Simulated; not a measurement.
**ThGa2 (I4_1/amd): other levels of theory at one geometry**

One table from this session's results is given with a row withheld; the runs are named, their logs left out.

Program: an electronic-structure code. Level of theory: DFT at several levels, plane waves, PAW. These are calculated values, not measurements.

1 further run of the same task is left out (it didn't finish).

**The starting structure**

The structure is tetragonal, space group I4_1/amd (No. 141). The conventional cell has a = 4.271 Å, b = 4.271 Å, c = 14.745 Å, α = 90.00°, β = 90.00°, γ = 90.00°. Th (site symmetry -4m2) is surrounded by 12 Ga at 3.26 Å. Around Ga (site symmetry 2mm) lie 3 Ga at 2.46 Å.

Coordinates:

```
Th Ga
1.0
    -2.13570    2.13570    7.37264
     2.13570   -2.13570    7.37264
     2.13570    2.13570   -7.37264
Th Ga
2 4
Direct
  0.00000 0.00000 0.00000
  0.75000 0.25000 0.50000
  0.41673 0.41673 0.00000
  0.16673 0.66673 0.50000
  0.33327 0.83327 0.50000
  0.58327 0.58327 0.00000
```

An earlier run at PBE left this cell at 22.419 Å³/atom and 0.00 GPa (10×10×10 mesh), metallic.

Levels to run: PBE+SOC; r²SCAN; PBEsol; LDA. Hardware: 4 threads of Arm Neoverse V1, shared host.

The first run:

File input.yaml:

```yaml
crystal:
  lattice:
    - [-2.1356996965, 2.1356996965, 7.3726415047]
    - [2.1356996965, -2.1356996965, 7.3726415047]
    - [2.1356996965, 2.1356996965, -7.3726415047]
  atoms:
    - { symbol: Th, position: [0.0, 0.0, 0.0] }
    - { symbol: Th, position: [0.75, 0.25, 0.5] }
    - { symbol: Ga, position: [0.4167308421, 0.4167308421, 0.0] }
    - { symbol: Ga, position: [0.1667308421, 0.6667308421, 0.5] }
    - { symbol: Ga, position: [0.3332691579, 0.8332691579, 0.5] }
    - { symbol: Ga, position: [0.5832691579, 0.5832691579, 0.0] }
basis:
  ecutwfc: 420
  ecutrho_ratio: 4
kpoints:
  mp_grid: { grid: [10, 10, 10] }
hamiltonian:
  xc: pbe
scf:
  occupations: { method: gaussian, width: 0.05 }
output:
  forces: true
  stress: true
  eigenvalues: true
  populations: true
  hubbard: { sites: [{ species: Th, l: f }] }
  dos: { projected: true, de: 0.02 }
  write_density: true
  write_potential: true
  elf: true
  volumetric_format: npy
magnetization:
  noncollinear: true
  spin_orbit: true
```

On the command line:

```console
> dft run input.yaml --threads 4 --pin off --max-ram 8192MiB --backend cpu --events-out ev --progress --plain --runs-dir out
```

Among the steps run: PBE+SOC; r²SCAN; PBEsol; LDA.

One table of the session follows, with a row left open; its other results are not shown here.

| level | pressure (GPa) |
| --- | --- |
| PBE | 0.0 |
| LDA | ? |
| PBEsol | -3.7 |
| PBE+SOC | -0.2 |
| r²SCAN | -1.1 |

Estimate the missing values for LDA.

As computed: pressure (GPa): -6.1. In the column «pressure (GPa)» it is the lowest.

The pressure runs from -6.1 GPa (LDA) to 0.0 GPa (PBE); a negative pressure means that level wants a smaller cell, a positive one a larger cell. Total energies of different levels have different zeros and can't be compared.

Wall times with 6 atoms in the input: PBEsol single point, 14 s; LDA single point, 14 s; r2SCAN single point, 37 s; PBE single point, 82 s; PBE single point with spin-orbit coupling, 2.6 min. They ran on 4 threads of Arm Neoverse V1. This isn't a like-for-like benchmark. The machines were shared with other jobs. The program was a development build.
